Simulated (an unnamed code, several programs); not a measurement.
A 9-atom cell of K2PdF6 started from a crystallographic database, relaxed with r2SCAN in the unnamed code (plane waves, PAW): the symmetry is P-3m1 (No. 164, trigonal); a = 5.708 Å, c = 4.616 Å in the conventional setting, 14.47 Å³ an atom. K has 12 F at 2.82–2.90 Å; Pd has 6 F at 1.92 Å; F has 1 Pd at 1.92 Å and 4 K at 2.82–2.90 Å. The cell was then scaled with its shape and fractional coordinates held, which makes it stiffer than a relaxed compression. Spin-unpolarised throughout; all numbers are computed.

| V (Å³/atom) | E (meV/atom) |
| --- | --- |
| 13.606 | 15.51 |
| 14.040 | 3.66 |
| 14.474 | 0.00 |
| 15.343 | 12.15 |

(1) Pass a cubic E = c₀ + c₁u + c₂u² + c₃u³, with u = V − 14.366 Å³, through these points.

(2) Where is the minimum, and what bulk modulus follows?

(3) Predict the energy and the pressure at the withheld volume, 14.909 Å³.

Results:

(1) c₀ = 0.22, c₁ = -4.035, c₂ = 19.185, c₃ = -2.6127 (meV and Å³).

(2) dE/du = 0 at u = +0.108, so V₀ = 14.47 Å³. B = V₀ d²E/dV² = 14.47 × (2c₂ + 6c₃u) = 14.47 × 36.686 = 531 meV/Å³, and 1 meV/Å³ is 0.16022 GPa: 85 GPa. A third-order Birch-Murnaghan fit to all five points gives 14.48 Å³ and 84 GPa.

(3) With u = +0.543: E ≈ 3.27 meV and P = −dE/dV ≈ -2.32 GPa. The run gives 3.21 meV and, from its stress, -2.31 GPa.

Timing: 5 of the runs behind this (r2SCAN single point; inputs of 9 atoms) needed 9.7 to 11 s of wall time each (median 10 s), on 2 threads of Arm Neoverse V1. Launch command: `dft run input.yaml --threads 2 --pin off --max-ram 3686MiB --backend cpu --events-out ev --progress --plain --runs-dir out`. The hosts were shared with other jobs. The unnamed code was a development build.
